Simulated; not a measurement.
SnS: relaxation of cell and atoms with BLYP

Crystal: SnS.

```
CELL_PARAMETERS angstrom
0.00000 3.26514 3.26514
3.26514 0.00000 3.26514
3.26514 3.26514 0.00000
ATOMIC_POSITIONS crystal
Sn 0.00000 0.00000 0.00000
S 0.25000 0.25000 0.25000
```

Measurements of this composition are mostly on another form, of space group No. 62.

```
Program             : unnamed code
Task                : relaxation of cell and atoms
Functional          : BLYP
Potentials or basis : all-electron LAPW, scalar-relativistic
Basis error allowed : 0.001 eV/atom
k mesh              : 7 × 7 × 7
Occupations         : fermi-dirac, width 0.05 eV
Spin                : no spin polarisation
```

| Item | Value |
| --- | --- |
| Relaxed volume | 36.81 Å³/atom |
| Relaxed cell | a = 4.705 Å, b = 4.705 Å, c = 4.705 Å, α = 60.00°, β = 60.00°, γ = 60.00° |
| Space group after relaxing (to 0.05 Å) | F-43m (No. 216) |
| Energy gained by relaxing | 11.4 meV/atom |
| Ionic steps | 4 |
| Pressure after relaxing | 0.0 GPa |

Step by step:
```csv
step,energy change (eV),largest force (eV/Å),volume (Å³)
1,0.0000,0.0000,69.62
2,-0.0213,0.0000,74.57
3,-0.0227,0.0000,73.63
4,-0.0227,0.0000,73.63
```

Final structure:
```
CELL_PARAMETERS angstrom
0.00000 3.32660 3.32660
3.32660 0.00000 3.32660
3.32660 3.32660 0.00000
ATOMIC_POSITIONS crystal
Sn 0.00000 0.00000 0.00000
S 0.25000 0.25000 0.25000
```

It took 21 s on 1 thread of Arm Neoverse V2, on a shared host, peak memory 0.26 GiB.
